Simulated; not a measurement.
Something may be wrong with this calculation of SiO2.

The input input.yaml:

```yaml
crystal:
  lattice:
    - [-5.1085, 3.97895, 2.47825]
    - [5.1085, -3.97895, 2.47825]
    - [5.1085, 3.97895, -2.47825]
  atoms:
    - { symbol: Si, position: [0.1434, 0.89817, 0.04157] }
    - { symbol: Si, position: [0.8566, 0.10183, 0.95843] }
    - { symbol: Si, position: [0.1434, 0.60183, 0.74523] }
    - { symbol: Si, position: [0.8566, 0.39817, 0.25477] }
    - { symbol: O, position: [0.90569, 0.90569, 0.0] }
    - { symbol: O, position: [0.90569, 0.40569, 0.5] }
    - { symbol: O, position: [0.0339, 0.70843, 0.82547] }
    - { symbol: O, position: [0.88296, 0.20843, 0.17453] }
    - { symbol: O, position: [0.12464, 0.7359, 0.23008] }
    - { symbol: O, position: [0.50582, 0.89456, 0.76992] }
    - { symbol: O, position: [0.12464, 0.39456, 0.88874] }
    - { symbol: O, position: [0.50582, 0.2359, 0.11126] }
hamiltonian:
  xc: pbe
  pseudopotentials: { kind: paw }
kpoints:
  mp_grid: { grid: [6, 6, 6] }
scf:
  occupations: { method: fermi_dirac, width: 0.05 }
  max_iter: "yes please"
output:
  forces: true
  stress: true
  eigenvalues: true
relax:
  f_tol: 0.01
  max_steps: 40
  cell: { stress_tol: 0.05 }
```

Potentials or basis: built-in PAW.

Launch:

```bash
$ dft run input.yaml --threads 4 --pin off --max-ram 11264MiB --backend cpu --events-out ev --progress --plain --runs-dir out
```

Output:

```text
Error: YAML parse error: error: line 26 column 13: invalid u64
  --> <input>:26:13
   |
24 | scf:
25 |   occupations: { method: fermi_dirac, width: 0.05 }
26 |   max_iter: "yes please"
   |             ^ invalid u64
27 | output:
28 |   forces: true
   |
```

Q: How did it end, and where is the flaw?

A: The program refused the input. The input holds a flaw that was put in on purpose: a value of the wrong type.

A sound run on the same cell differs in these lines of the main input:
```diff
@@ -26 +25,0 @@
-  max_iter: "yes please"
```
